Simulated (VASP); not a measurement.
Wanted: the native input for a VASP 6.6.1 run.

```
Task                   : single point
Functional             : PBE
Potentials or basis    : VASP PAW PBE potentials, release 64 (K_sv, S)
Cutoff                 : 520 eV
k mesh                 : 6 × 6 × 6
Occupations            : gaussian, width 0.02 eV
Spin                   : no spin polarisation
Dipole correction      : no
Further INCAR settings : ALGO = Fast; EDIFF = 1e-06; NBANDS = 19
```

The structure of K2S lies in POSCAR:

```
K2S
1.0
    0.0000000000      4.0699834644      4.0699834644
    4.0699834644      0.0000000000      4.0699834644
    4.0699834644      4.0699834644      0.0000000000
K S
2 1
Direct
    0.2500000000      0.2500000000      0.2500000000
    0.7500000000      0.7500000000      0.7500000000
    0.0000000000      0.0000000000      0.0000000000
```

The cell isn't the ideal one: Te replaced by S, lengths x 0.964, strained and moved within the space group.

These files were run (other wordings do the same):

INCAR

```
SYSTEM = K2S
ALGO     = Fast           ! electronic algorithm
EDIFF    = 1E-6           ! SCF threshold, eV
ENCUT    = 520            ! plane-wave cutoff, eV
GGA      = PE             ! functional
ISIF     = 2              ! what is computed and relaxed
ISMEAR   = 0              ! smearing method
LASPH    = .True.         ! aspherical terms in the spheres
LCHARG   = .True.         ! write CHGCAR
LELF     = .True.         ! ELF
LREAL    = .False.        ! projectors in reciprocal space
LVHAR    = .True.       
LWAVE    = .False.        ! write WAVECAR
NBANDS   = 19             ! bands
NELM     = 100            ! most SCF steps
PREC     = Accurate       ! precision mode
SIGMA    = 0.02           ! smearing width, eV
```

KPOINTS

```
k-points
0
Gamma
  6 6 6
  0 0 0
```

Potentials or basis: VASP PAW PBE potentials, release 64 (K_sv, S).

Launch:

```bash
$ cat potpaw_PBE.64/K_sv/POTCAR potpaw_PBE.64/S/POTCAR > POTCAR
$ mpirun -np 1 vasp_std > vasp.out
```

Results of the run:

```
Pressure               : -2.7 GPa
Band gap on the k mesh : 1.70 eV, indirect (least direct gap 1.73 eV)
```

Wall time 54 s on 1 thread of Intel(R) Xeon(R) 6975P-C (Granite Rapids) (shared host), peak memory 0.31 GiB.
